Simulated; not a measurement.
The system is CaSi2.

```
Ca Si
1.0
     3.85000    0.00000    0.00000
    -1.92500    3.33420    0.00000
     0.00000    0.00000    5.20000
Ca Si
1 2
Direct
  0.00000 0.00000 0.00000
  0.66667 0.33333 0.60000
  0.33333 0.66667 0.40000
```

Measurements of this composition are mostly on another form, of space group No. 166.

Program: an electronic-structure code. Alike in all runs: task single point; potentials or basis built-in PAW; no spin polarisation; cell as given; k mesh 4 × 4 × 3; smearing fermi-dirac 0.05 eV; the mesh is coarse, so values aren't converged.

Order these runs on this cell by their band gap on the k mesh, lowest first.
A. level HF; cutoff (eV) 420
B. level HSE06 form with a typed share of exact exchange; cutoff (eV) 420; screening (1/Å) 0.2; share of exact exchange 0.5
C. level HSE06 form with a typed share of exact exchange; cutoff (eV) 420; screening (1/Å) 0.2; share of exact exchange 0.15
D. level HSE06 form with a typed share of exact exchange; cutoff (eV) 420; screening (1/Å) 0.2; share of exact exchange 0.05
E. level r2SCAN0; cutoff (eV) 500

D (0.31 eV), C (0.47 eV), B (1.12 eV), E (1.32 eV), A (5.24 eV).

Caveats: all runs use coarse meshes; odd divisions of the mesh miss points on the zone boundary, where band edges often lie, so the gap on the mesh can be too wide; forces of over 1 eV/Å show positions far from the minimum, so gaps and moduli don't describe the material at rest (some runs).

A k mesh can miss the band edges.

Timing: 5 timed runs behind this (inputs of 3 atoms) took 6.5 to 27 s of wall time each (median 8.2 s), on 2 threads of various AMD EPYC and Arm Neoverse processors, plus one NVIDIA H100 GPU for 2 of the runs. For example: r2SCAN0 single point, 8.2 s on one NVIDIA H100 GPU, with 2 threads; HF single point, 9.4 s on one NVIDIA H100 GPU, with 2 threads. Each time covers all that its run computed. The hosts were shared, so the times are rough. The program was a development build.
